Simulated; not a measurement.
## YSe: from pressures at one cell to lattice constants

```
Y Se
1.0
     0.00000    2.87838    2.87838
     2.87838    0.00000    2.87838
     2.87838    2.87838    0.00000
Y Se
1 1
Direct
  0.50000 0.50000 0.50000
  0.00000 0.00000 0.00000
```

Structure from Materials Project entry mp-2637 (possibly hypothetical), not relaxed further.

Spin polarisation is left out, and whether a magnetic state lies lower isn't shown here.

All-electron LAPW, scalar-relativistic.

Sampling and basis: a Γ-centred 11×11×11 k mesh, Fermi–Dirac smearing of 0.03 eV, basis error target 0.5 meV/atom, no spin polarisation.

With PBE, a Birch–Murnaghan fit over five volumes gives V0 = 24.02 Å³/atom, B0 = 78.4 GPa and B0′ = 4.39. At the listed cell (23.85 Å³/atom) the functionals give these pressures:

```csv
functional,P (GPa)
PBE,0.57
LDA,-4.92
PBEsol,-2.80
r²SCAN,0.14
```

Task: Taking the stiffness at this cell, B = B0 + B0′P = 80.8 GPa, to hold for all functionals, estimate each one's zero-pressure volume for this shape.

Result: Murnaghan's form from the cell, V0 = V (1 − B0′P/B)^(−1/B0′), gives LDA 22.60, PBEsol 23.09, r²SCAN 23.89 Å³/atom, against 24.02 for PBE; in length, LDA -2.0 %, PBEsol -1.3 %, r²SCAN -0.2 % from PBE. Each functional's own stiffness differs, by 20 to 30 % at times, and the shifts of volume are uncertain by as much.

Task: A second LDA run at V/V(cell) = 0.96 gives -1.73 GPa. Use both LDA points to improve its estimate.

Result: The mean modulus over that step is −ΔP/Δln V = 78 GPa. A Murnaghan curve with the same B0′ through both points has B0 = 93 GPa and V0 = 22.45 Å³/atom, which replaces the first estimate of 22.60.

Time and hardware: 9 timed runs behind this (inputs of 2 atoms) needed 13 to 21 s of wall time each (median 16 s), on one thread (processor not recorded). The program was a development build.
